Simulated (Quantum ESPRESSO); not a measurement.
The system is ZrSeS.

```
Zr Se S
1.0
     3.75002    0.00000    0.00000
    -1.87501    3.24762    0.00000
     0.00000    0.00000    6.23482
Zr Se S
1 1 1
Direct
  0.00000 0.00000 0.01251
  0.66667 0.33333 0.75338
  0.33333 0.66667 0.23411
```

The cell comes from a database or a generator and needn't be the stable form of this composition.

- Program: Quantum ESPRESSO 7.5
- Task: single point
- Functional: PBEsol
- Potentials or basis: GBRV 1.5 PBEsol
- Cutoff: 612 eV
- Density cutoff: 4898 eV
- k mesh: 8 × 8 × 5
- Occupations: fermi-dirac, width 0.05 eV
- Spin: no spin polarisation

On this cell: pressure -2.5 GPa; largest force 0.184 eV/Å; band gap on the k mesh 0.65 eV, indirect (least direct gap 1.22 eV).

The same run follows on a disturbed copy (atoms moved at random, drawn with an rms of 0.05 Å):

```
CELL_PARAMETERS angstrom
3.75002 0.00000 0.00000
-1.87501 3.24762 0.00000
0.00000 0.00000 6.23482
ATOMIC_POSITIONS crystal
Zr 0.99001 0.97891 0.01503
Se 0.66344 0.33596 0.75687
S 0.34047 0.66314 0.23098
```

Problem. What does the disturbed cell give?

Solution. The energy moves by +3.4 meV/atom; pressure -1.4 GPa; largest force 0.272 eV/Å; band gap on the k mesh 0.68 eV, indirect (least direct gap 1.24 eV).

Forces in eV/Å, atoms in the order of the input:
```
Zr   0.090  0.209 -0.076
Se   0.132 -0.135 -0.062
S   -0.223 -0.073  0.138
```

Stress tensor (GPa, compression positive):
```
-2.08  0.39 -1.07
 0.39 -2.16  0.24
-1.07  0.24  0.08
```

Caveats: an odd mesh through Γ misses points on the zone boundary, where band edges often lie; this functional lacks dispersion, which binds the layers, so the pressure and a relaxed spacing across them are unreliable (some runs).

Timing: of two timed runs behind this (PBEsol single point; inputs of 3 atoms), the shorter needed 31 s of wall time and the longer 80 s, on 2 MPI ranks of Arm Neoverse V2. Launch command of the longer: `OMP_NUM_THREADS=1 mpirun -n 2 pw.x -nk 2 -in pw.in > pw.out`. The hosts were shared with other jobs.
